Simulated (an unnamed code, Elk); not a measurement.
# Ti: Fourier components of the all-electron density

```yaml
crystal:
  lattice:
    - [0.00000, 2.03000, 2.03000]
    - [2.03000, 0.00000, 2.03000]
    - [2.03000, 2.03000, 0.00000]
  atoms:
    - { symbol: Ti, position: [0.00000, 0.00000, 0.00000] }
```

The cell is COD entry 1534878, as deposited and not checked against the literature; nothing was relaxed.

Theory: DFT, PBE, all-electron APW+lo, Dirac cores, scalar-relativistic bands (Elk 11.2.3 with local patches).

Sampling and basis: a Γ-centred 12×12×12 k mesh, Fermi–Dirac smearing of 0.0272 eV, R·Kmax = 8 on the mean sphere radius, lmax = 10, no spin polarisation; the unnamed code's LAPW agrees with Elk's plain run of this crystal in finding no gap (where the two part, Elk's levels and gaps are left out).

|F| is in electrons for the cell listed above (1 atom), for atoms at rest (no thermal factor, no anomalous dispersion); h k l refer to that cell's reciprocal vectors, one member of each set of equal d and |F|.

List the first reflections with d and |F|.


```tsv
h k l	count	d (Å)	sin θ/λ (1/Å)	F modulus (e)
1 0 0	8	2.3440	0.213	15.48
0 1 1	6	2.0300	0.246	14.53
1 -1 0	12	1.4354	0.348	12.02
1 -1 1	24	1.2241	0.408	10.70
0 0 2	8	1.1720	0.427	10.38
2 2 0	6	1.0150	0.493	9.23
2 -1 0	24	0.9314	0.537	8.71
1 2 -1	24	0.9078	0.551	8.52
3 1 0	24	0.8287	0.603	7.99
1 -2 -2	24	0.7813	0.640	7.65
3 3 3	8	0.7813	0.640	7.69
2 0 -2	12	0.7177	0.697	7.27
1 -2 2	48	0.6863	0.729	7.06
1 1 4	24	0.6767	0.739	7.02
0 3 3	6	0.6767	0.739	6.97
3 2 -1	24	0.6419	0.779	6.77
4 3 4	24	0.6191	0.808	6.64
2 -2 -2	24	0.6121	0.817	6.58
0 0 4	8	0.5860	0.853	6.43
0 3 4	24	0.5685	0.879	6.27
```

What is F(000)?

The number of electrons in the cell, 22.

Wall times: unnamed code, 8.2 s on one thread (processor not recorded). Some hosts were shared, so the times are rough. The unnamed code was a development build.
